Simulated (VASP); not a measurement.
Set up this calculation in VASP 6.6.1, as the native input.

```
Task                   : single point
Functional             : PBE
Potentials or basis    : VASP PAW PBE potentials, release 64 (Sr_sv, Ga_d, Ge_d, H)
Cutoff                 : 520 eV
k mesh                 : 8 × 8 × 6
Occupations            : fermi-dirac, width 0.03 eV
Spin                   : no spin polarisation
Dipole correction      : no
Further INCAR settings : ALGO = Normal; EDIFF = 1e-06; NBANDS = 27
```

The structure of SrGaGeH lies in POSCAR:

```
SrGaGeH
1.0
    4.2221017938      0.0000000000      0.0000000000
   -2.1110508969      3.6564474108      0.0000000000
    0.0000000000      0.0000000000      4.9691000000
Sr Ga Ge H
1 1 1 1
Direct
    0.0000000000      0.0000000000      0.0000000000
    0.6666666667      0.3333333333      0.5585000000
    0.3333333333      0.6666666667      0.4402000000
    0.6666666667      0.3333333333      0.9056000000
```

One way to write it, as run:

INCAR

```
SYSTEM = SrGaGeH
PREC = Accurate
ENCUT = 520
EDIFF = 1E-6
ISMEAR = -1
SIGMA = 0.03
LREAL = .FALSE.
LASPH = .TRUE.
NELM = 100
ALGO = Normal
ISIF = 2
LWAVE = .FALSE.
LCHARG = .FALSE.
GGA = PE
NBANDS = 27
```

KPOINTS

```
regular mesh
0
G
  8 8 6
  0 0 0
```

Potentials or basis: VASP PAW PBE potentials, release 64 (Sr_sv, Ga_d, Ge_d, H).

Command:

```sh
$ cat potpaw_PBE.64/Sr_sv/POTCAR potpaw_PBE.64/Ga_d/POTCAR potpaw_PBE.64/Ge_d/POTCAR potpaw_PBE.64/H/POTCAR > POTCAR
$ mpirun -np 1 vasp_std > vasp.out
```

Results of the run:

- Pressure: 1.4 GPa
- Largest force: 0.177 eV/Å
- Band gap on the k mesh: 0.50 eV, direct

Run time: 35 s on 1 thread of Intel(R) Xeon(R) 6975P-C (Granite Rapids), with other jobs on the host, peak memory 0.27 GiB.
